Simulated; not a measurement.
LiO:

```
O Li
1.0
     2.13188    0.00000    0.00000
     0.00000    2.67161    0.00000
     0.00000    0.00000    2.67161
O Li
1 1
Direct
  0.56355 0.50513 0.45807
  0.00930 0.02301 0.04314
```

The cell comes from a database or a generator and needn't be the stable form of this composition.

The cell isn't the ideal one: atoms moved at random, drawn with an rms of 0.15 Å.

| Property | Result |
| --- | --- |
| Program | unnamed code |
| Task | relaxation of the atoms |
| Functional | BLYP |
| Dispersion | D4 |
| Potentials or basis | all-electron LAPW, scalar-relativistic |
| Basis error allowed | 0.001 eV/atom |
| k mesh | 12 × 10 × 10 |
| Occupations | gaussian, width 0.1 eV |
| Spin | no spin polarisation |

At the start: volume 7.61 Å³/atom.

Where does the relaxation end?

Over 4 steps the energy falls by 19.9 meV/atom; space group P4/mmm (No. 123, to 0.05 Å).

Step by step:
```csv
step,energy change (eV),largest force (eV/Å)
1,0.0000,0.3522
2,-0.0073,0.3088
3,-0.0398,0.0111
4,-0.0398,0.0111
```

Final structure:
```cif
data_structure
_symmetry_space_group_name_H-M 'P 1'
_symmetry_Int_Tables_number 1
_cell_length_a 2.1319
_cell_length_b 2.6716
_cell_length_c 2.6716
_cell_angle_alpha 90.000
_cell_angle_beta 90.000
_cell_angle_gamma 90.000
_cell_volume 15.22
loop_
_atom_site_label
_atom_site_type_symbol
_atom_site_fract_x
_atom_site_fract_y
_atom_site_fract_z
_atom_site_occupancy
O1 O 0.53971 0.51372 0.49951 1
Li1 Li 0.03314 0.01442 0.00170 1
```

Timing: a run of the BLYP+D4 relaxation behind this (2 atoms in its input) took 1.8 min of wall time on one thread of Arm Neoverse V2, with a peak memory of 0.56 GiB. Command: `dft run input.yaml --threads 1 --pin off --max-ram 3072MiB --backend cpu --events-out ev --progress --plain --runs-dir out`. The host was shared, so the time is rough. The program was a development build.
